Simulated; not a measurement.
# Al$_{2}$O$_{3}$ (R-3c), an elastic constant from a strain scan

Theory: DFT r2SCAN, scalar-relativistic, plane waves, PAW. Settings: plane waves to 500 eV, k-mesh 6×6×6 (Γ-centred), Gaussian smearing 0.05 eV. No spin polarisation. Energies are free energies at this smearing, counted from the undisturbed cell; pressure is positive in compression.

The starting cell (relaxed at this level):

```
CELL_PARAMETERS angstrom
2.37957 1.37385 4.33164
-2.37957 1.37385 4.33164
0.00000 -2.74769 4.33164
ATOMIC_POSITIONS crystal
Al 0.85192 0.85192 0.85192
Al 0.64808 0.64808 0.64808
Al 0.14808 0.14808 0.14808
Al 0.35192 0.35192 0.35192
O 0.05639 0.44361 0.75000
O 0.75000 0.05639 0.44361
O 0.44361 0.75000 0.05639
O 0.94361 0.55639 0.25000
O 0.25000 0.94361 0.55639
O 0.55639 0.25000 0.94361
```

The cell is strained by ε times the Voigt pattern (0, 0, 0, 1, 0, 0) (xx, yy, zz, yz, xz, xy; engineering shear) with fractional coordinates fixed. The cell holds 10 atoms in V0 = 84.96 Å³. The stress column is τ = (1/V0) dE/dε, got from the stress tensor σ (compression positive) at each point as −det(1 + εP) σ : P(1 + εP)⁻¹, with P the pattern as a tensor.

| ε | ΔE (meV/atom) | τ (GPa) |
| --- | --- | --- |
| -0.0750 | 25.044 | -12.743 |
| -0.0500 | 11.052 | -8.389 |
| -0.0250 | 2.749 | -4.155 |
| 0.0000 | 0.000 | 0.000 |
| 0.0250 | 2.732 | 4.121 |
| 0.0500 | 10.929 | 8.249 |
| 0.0750 | 24.627 | 12.427 |
| 0.0875 | 33.567 | 14.549 |
| 0.1000 | ? | ? |

Problem. Which combination of elastic constants does this scan measure, and how large is it?

Solution. For small ε, τ = τ0 + Kε with K = pᵀCp, which for this pattern is C44 in the Cartesian frame shown. The parabola through τ at ε = -0.0250, 0 and 0.0250 has slope K = 166 GPa at zero. The energies per cell, E = NΔE, of the same two points give K = 2[E(ε₊)/ε₊ − E(ε₋)/ε₋]/[(ε₊ − ε₋)V0] = 165 GPa, in agreement. These are clamped-ion values.

Problem. Predict the withheld row at ε = 0.1000 from the harmonic law, and compare.

Solution. ΔE = V0(τ0 ε + Kε²/2)/N = 43.889 meV/atom and τ = 16.55 GPa. The calculation gives 43.920 meV/atom and 16.70 GPa, a miss of 0.1 % of the harmonic energy, so the harmonic law still holds here.

Forces appear on the atoms along this scan, and letting them relax would lower the energy and soften the response.

Timing: 10 of the runs behind this (r2SCAN single point; inputs of 10 atoms) needed 3.2 to 5.3 s of wall time each (median 5 s), on 2 threads of AMD EPYC 9R45 (Zen 5). Launch command: `dft run input.yaml --threads 2 --pin off --max-ram 5120MiB --backend cpu --events-out ev --progress --plain --runs-dir out`. The hosts were shared with other jobs. The program was a development build.
